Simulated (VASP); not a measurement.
# SnS (Cmcm) in VASP: electric field gradients with PBE

Aim: the electric field gradients of SnS with PBE.

Program: VASP 6.6.1. These are calculated values, not measurements. Logs are shortened: lines on timing, memory, paths and dates and some standing lists are left out, and cuts for length are marked.

## 1. The crystal as given

The structure is orthorhombic, space group Cmcm (No. 63). Conventional cell: a = 4.148 Å, b = 11.480 Å, c = 4.177 Å, α = 90.00°, β = 90.00°, γ = 90.00°. Sn (site symmetry m2m) is surrounded by 5 S at 2.63 to 2.96 Å. Around S (site symmetry m2m) lie 5 Sn at 2.63 to 2.96 Å.

Measurements of this composition are mostly on another form, of space group No. 62.

## 2. Electric field gradients, PBE

INCAR

```
  PREC = Accurate
  ENCUT = 520
  EDIFF = 1E-8
  ISMEAR = -1
  SIGMA = 0.01
  LREAL = False
  LASPH = True
  NELM = 100
  ALGO = Fast
  ISIF = 2
  LWAVE = False
  LCHARG = False
  GGA = PE
  LEFG = True
  NBANDS = 28
```

KPOINTS

```
regular mesh
0
Gamma
  7 7 7
```

POSCAR

```
SnS
1.0
    2.0740000000     -5.7400000000      0.0000000000
    2.0740000000      5.7400000000      0.0000000000
    0.0000000000      0.0000000000      4.1770000000
Sn S
2 2
Direct
    0.8800000000      0.1200000000      0.2500000000
    0.1200000000      0.8800000000      0.7500000000
    0.6510000000      0.3490000000      0.2500000000
    0.3490000000      0.6510000000      0.7500000000
```

Potentials or basis: VASP PAW PBE potentials, release 64 (Sn_d, S).

On the command line:

```console
$ cat potpaw_PBE.64/Sn_d/POTCAR potpaw_PBE.64/S/POTCAR > POTCAR
$ mpirun -np 1 vasp_std > vasp.out
```

OUTCAR:

```text
PREC = Accurate
   ENCUT = 520
   EDIFF = 1E-8
   ISMEAR = -1
   LREAL = False
   LASPH = True
   NELM = 100
   ISIF = 2
   GGA = PE

 ion  position               nearest neighbor table
   1  0.880  0.120  0.250-   3 2.63   4 2.96   4 2.96   4 2.96   4 2.96   2 3.46   2 3.46
   2  0.120  0.880  0.750-   4 2.63   3 2.96   3 2.96   3 2.96   3 2.96   1 3.46   1 3.46
   3  0.651  0.349  0.250-   1 2.63   2 2.96   2 2.96   2 2.96   2 2.96
   4  0.349  0.651  0.750-   2 2.63   1 2.96   1 2.96   1 2.96   1 2.96

  LATTYP: Found a base centered orthorhombic cell.
 ALAT       =     4.1480000000
 B/A-ratio  =     2.7675988428
 C/A-ratio  =     1.0069913211

  Lattice vectors:

 A1 = (   2.0740000000,  -5.7400000000,   0.0000000000)
 A2 = (   2.0740000000,   5.7400000000,   0.0000000000)
 A3 = (   0.0000000000,   0.0000000000,   4.1770000000)

Analysis of symmetry for initial positions (statically):
=====================================================================
 Subroutine PRICEL returns:
 Original cell was already a primitive cell.

 Routine SETGRP: Setting up the symmetry group for a
 base centered orthorhombic supercell.

 Subroutine GETGRP returns: Found  8 space group operations
 (whereof  4 operations were pure point group operations)
 out of a pool of  8 trial point group operations.

The static configuration has the point symmetry C_2h.
 The point group associated with its full space group is D_2h.

Analysis of symmetry for dynamics (positions and initial velocities):
=====================================================================
 Subroutine PRICEL returns:
 Original cell was already a primitive cell.

 Routine SETGRP: Setting up the symmetry group for a
 base centered orthorhombic supercell.

 Subroutine GETGRP returns: Found  8 space group operations
 (whereof  4 operations were pure point group operations)
 out of a pool of  8 trial point group operations.

The dynamic configuration has the point symmetry C_2h.
 The point group associated with its full space group is D_2h.

 Subroutine INISYM returns: Found  8 space group operations
 (whereof  4 operations are pure point group operations),
 and found     1 'primitive' translations

[... 147 lines left out ...]

 E-fermi :   6.0395     XC(G=0):  -9.7526

 val. band max:        5.8210712585   @ k =   0.2857   0.2857   0.0000
 cond. band min:       6.6628145939   @ k =   0.4286   0.4286   0.0000
 fundamental gap:      0.8417433354
 Fermi energy:         6.0394635614

 k-point     1 :       0.0000    0.0000    0.0000
  band No.  band energies     occupation
      1     -15.5023      2.00000
      2     -15.4996      2.00000
      3     -15.4792      2.00000
      4     -15.4738      2.00000
      5     -15.4692      2.00000
      6     -15.4490      2.00000
[... 733 lines left out ...]
     27      12.5854      0.00000
     28      13.5812      0.00000

 [... further k-points ...]

------------------------ aborting loop because EDIFF is reached ----------------------------------------

  FORCE on cell =-STRESS in cart. coord.  units (eV):
  Direction    XX          YY          ZZ          XY          YZ          ZX
  --------------------------------------------------------------------------------------
  -------------------------------------------------------------------------------------
  Total       -1.1885583     -0.2564734     -1.1888419      0.0000000      0.0000000      0.0000000
  in kB      -19.1476707     -4.1317858    -19.1522393      0.0000000      0.0000000      0.0000000
  external PRESSURE =     -14.1438986 kB  Pullay stress =       0.0000000 kB

 VOLUME and BASIS-vectors are now :
 -----------------------------------------------------------------------------
  energy-cutoff  :      520.00
  volume of cell :       99.45
      direct lattice vectors                 reciprocal lattice vectors
     2.074000000 -5.740000000  0.000000000     0.241080039 -0.087108014  0.000000000
     2.074000000  5.740000000  0.000000000     0.241080039  0.087108014  0.000000000
     0.000000000  0.000000000  4.177000000     0.000000000  0.000000000  0.239406272

 POSITION                                       TOTAL-FORCE (eV/Angst)
 -----------------------------------------------------------------------------------
      2.07400     -4.36240      1.04425         0.000000      0.427618      0.000000
      2.07400      4.36240      3.13275         0.000000     -0.427618     -0.000000
      2.07400     -1.73348      1.04425         0.000000     -0.034175      0.000000
      2.07400      1.73348      3.13275         0.000000      0.034175     -0.000000
 -----------------------------------------------------------------------------------
    total drift:                               -0.000000     -0.000000      0.000000

  FREE ENERGIE OF THE ION-ELECTRON SYSTEM (eV)
  ---------------------------------------------------
  free  energy   TOTEN  =       -17.6167115917 eV

  energy  without entropy=      -17.6167115917  energy(sigma->0) =      -17.61671159

 Electric field gradients (V/A^2)
---------------------------------------------------------------------
 ion       V_xx      V_yy      V_zz      V_xy      V_xz      V_yz
---------------------------------------------------------------------
   1      85.794  -152.449    66.655     0.000     0.000     0.000
   2      85.794  -152.449    66.655     0.000     0.000     0.000
   3      -2.590     3.975    -1.385     0.000     0.000    -0.000
   4      -2.590     3.975    -1.385    -0.000     0.000     0.000
---------------------------------------------------------------------

 Electric field gradients after diagonalization (V/A^2)
 (convention: |V_zz| > |V_xx| > |V_yy|)
----------------------------------------------------------------------
 ion       V_xx      V_yy      V_zz     asymmetry (V_yy - V_xx)/ V_zz
----------------------------------------------------------------------
   1      85.794    66.655  -152.449       0.126
   2      85.794    66.655  -152.449       0.126
   3      -2.590    -1.385     3.975       0.303
   4      -2.590    -1.385     3.975       0.303
----------------------------------------------------------------------

           NMR quadrupolar parameters

 Cq : quadrupolar parameter    Cq=e*Q*V_zz/h
 eta: asymmetry parameters     (V_yy - V_xx)/ V_zz
 Q  : nuclear electric quadrupole moment in mb (millibarn)
----------------------------------------------------------------------
 ion       Cq(MHz)       eta       Q (mb)
----------------------------------------------------------------------
   1      -0.369       0.126       1.000
   2      -0.369       0.126       1.000
   3       0.010       0.303       1.000
   4       0.010       0.303       1.000
----------------------------------------------------------------------
```

stdout:

```text
POSCAR found type information on POSCAR SnS
 POSCAR found :  2 types and       4 ions
 scaLAPACK will be used
 LDA part: xc-table for (Slater+PW92), standard interpolation
 POSCAR, INCAR and KPOINTS ok, starting setup
 FFT: planning ... GRIDC
 FFT: planning ... GRID_SOFT
 FFT: planning ... GRID
 WAVECAR not read
 entering main loop
WARNING in EDDRMM: call to ZHEGV failed, returncode =   8  4     26
 num prob  num prob  num prob  num prob  num prob  num prob  num prob  num prob RMM:  18    -0.176167115865E+02    0.92449E-07   -0.78687E-08  4483   0.161E-03    0.101E-03
 num prob  num prob  num prob  num prob  num prob RMM:  19    -0.176167116058E+02   -0.19256E-07   -0.44636E-08  3911   0.103E-03    0.432E-04
 num prob  num prob  num prob  num prob  num prob  num prob  num prob  num prob  num prob WARNING in EDDRMM: call to ZHEGV failed, returncode =   6  3     27
 num prob  num prob  num prob  num prob  num prob  num prob  num prob  num prob  num prob  num prob  num prob RMM:  20    -0.176167115932E+02    0.12601E-07   -0.96745E-09  2297   0.708E-04    0.995E-05
 num prob  num prob  num prob  num prob  num prob  num prob  num prob  num prob  num prob  num prob  num prob  num prob  num prob  num prob  num prob  num prob  num prob  num prob  num prob  num prob  num prob  num prob  num prob  num prob  num prob  num prob  num prob  num prob  num prob  num prob RMM:  21    -0.176167115917E+02    0.14697E-08   -0.64005E-09  2142   0.530E-04
ion   1

ion   2

ion   3

ion   4
```

Wall time 4.8 min (1 thread of Intel Xeon Platinum 8488C (Sapphire Rapids), shared host); peak memory 0.34 GiB.

What came out:

| Quantity | Value |
| --- | --- |
| Free energy | -17.6167 eV |
| Pressure | -1.4 GPa |
| Largest force | 0.428 eV/Å |
| Band gap on the k mesh | 0.84 eV, indirect (least direct gap 0.98 eV) |

Forces in eV/Å, atoms in the order of the input:
```
Sn   0.000  0.428  0.000
Sn   0.000 -0.428  0.000
S    0.000 -0.034  0.000
S    0.000  0.034  0.000
```

Stress tensor (GPa, compression positive):
```
-1.91  0.00  0.00
 0.00 -0.41  0.00
 0.00  0.00 -1.92
```

Levels at points of the mesh, in eV from the valence-band top:
```tsv
k point	band 16	band 17	band 18	band 19	band 20	band 21	band 22	band 23	band 24	band 25
(0.00, 0.00, 0.00)	-3.45	-3.02	-2.18	-1.71	-0.54	3.86	3.91	4.08	4.39	5.14
```

Electric field gradients, principal values (V/Å²):
```csv
atom,Vxx,Vyy,Vzz
1 Sn,66.655,85.794,-152.449
2 Sn,66.655,85.794,-152.449
3 S,-1.385,-2.590,3.975
4 S,-1.385,-2.590,3.975
```

Caveat: spin-orbit coupling is left out, which moves the levels of the heavy elements; an odd mesh through Γ misses points on the zone boundary, where band edges often lie; the cell was measured hot, at 905 K.
